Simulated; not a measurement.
**Eu: the effect of functional**

Eu:

```xyz
1
Lattice="-2.3030 2.3030 2.3030 2.3030 -2.3030 2.3030 2.3030 2.3030 -2.3030" Properties=species:S:1:pos:R:3 pbc="T T T"
Eu    0.0000    0.0000    0.0000
```

Alike in all runs:

- Program: an electronic-structure code
- Task: band structure
- Potentials or basis: all-electron LAPW, scalar-relativistic
- Basis error allowed: 0.001 eV/atom
- k mesh: 8 × 8 × 8
- Occupations: fermi-dirac, width 0.05 eV
- Spin: collinear spin, ferromagnetic start
- Starting moments: [7.0] μB

Question: One run gave: pressure -1.1 GPa; moment 7.75 μB. Which functional did it use?
A. LDA
B. r2SCAN
C. PBEsol

Answer: B.

```tsv
functional	cutoff	pressure (GPa)	moment (μB)
PBEsol	157 eV (chosen from the basis error)	-2.5	7.37
LDA	158 eV (chosen from the basis error)	-3.5	7.29
r2SCAN	157 eV (chosen from the basis error)	-1.1	7.75
```

Caveats: an open f shell can end in a state above the lowest.

Runs at the PBE level aren't shown here.

Wall time of the runs: LDA band structure, 3 s; PBEsol band structure, 3.4 s; r2SCAN band structure, 8.5 s. They ran on 2 threads of AMD EPYC 9R45 (Zen 5). Each time covers all that its run computed. The hosts were shared with other jobs. The program was a development build.
